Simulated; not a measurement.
WS2:

```
W S
1.0
     1.57900    0.91164    6.16333
    -1.57900    0.91164    6.16333
     0.00000   -1.82327    6.16333
W S
1 2
Direct
  0.00000 0.00000 0.00000
  0.58100 0.58100 0.58100
  0.75030 0.75030 0.75030
```

Measurements of this composition are mostly on another form, of space group No. 194.

```yaml
Program: an electronic-structure code
Task: relaxation of cell and atoms
Functional: HSE06
Potentials_or_basis: built-in PAW
Cutoff: "420 eV (not typed: the program's choice for these potentials)"
k_mesh: 6 × 6 × 6
Occupations: fermi-dirac, width 0.05 eV
Spin: no spin polarisation
```

At the start: volume 17.74 Å³/atom.

Q: How do energy, volume and symmetry change on relaxing?

A: It ends after 14 steps and the volume is 20.98 Å³/atom (+18.2 %); space group R3m (No. 160, to 0.05 Å).

The path:
| step | energy change (eV) | largest force (eV/Å) | volume (Å³) |
| --- | --- | --- | --- |
| 1 | 0.0000 | 0.6512 | 53.23 |
| 2 | -0.0215 | 0.6260 | 56.85 |
| 3 | -0.0447 | 0.0627 | 56.90 |
| 4 | -0.0487 | 0.0086 | 57.99 |
| 5 | -0.0509 | 0.0077 | 59.71 |
| 6 | -0.0509 | 0.0001 | 60.04 |
| 7 | -0.0509 | 0.0007 | 60.23 |
| 8 | -0.0544 | 0.0016 | 60.23 |
| 9 | -0.0548 | 0.0127 | 61.14 |
| 10 | -0.0549 | 0.0241 | 62.34 |
| 11 | -0.0549 | 0.0011 | 62.47 |
| 12 | -0.0548 | 0.0057 | 62.80 |
| 13 | -0.0548 | 0.0038 | 62.94 |
| 14 | -0.0555 | 0.0039 | 62.94 |

Final structure:
```
W S
1.0
     1.57886    0.91156    7.28872
    -1.57886    0.91156    7.28872
     0.00000   -1.82311    7.28872
W S
1 2
Direct
  0.99932 0.99932 0.99932
  0.59473 0.59473 0.59473
  0.73725 0.73725 0.73725
```

Caveat: the volume moved by over 15 %; the plane-wave basis is chosen anew once the cell has moved, so the energies of steps on either side of that aren't comparable; the PAW data sets come from PBE, with cores solved anew for the run's functional, which leaves a small shift of forces and pressure.

The HSE06 cell relaxation behind this (3 atoms in its input) took 4.8 min on one NVIDIA H100 GPU, with 2 threads of AMD EPYC 7R13 (Zen 3). The host was shared, so the time is rough. The program was a development build.
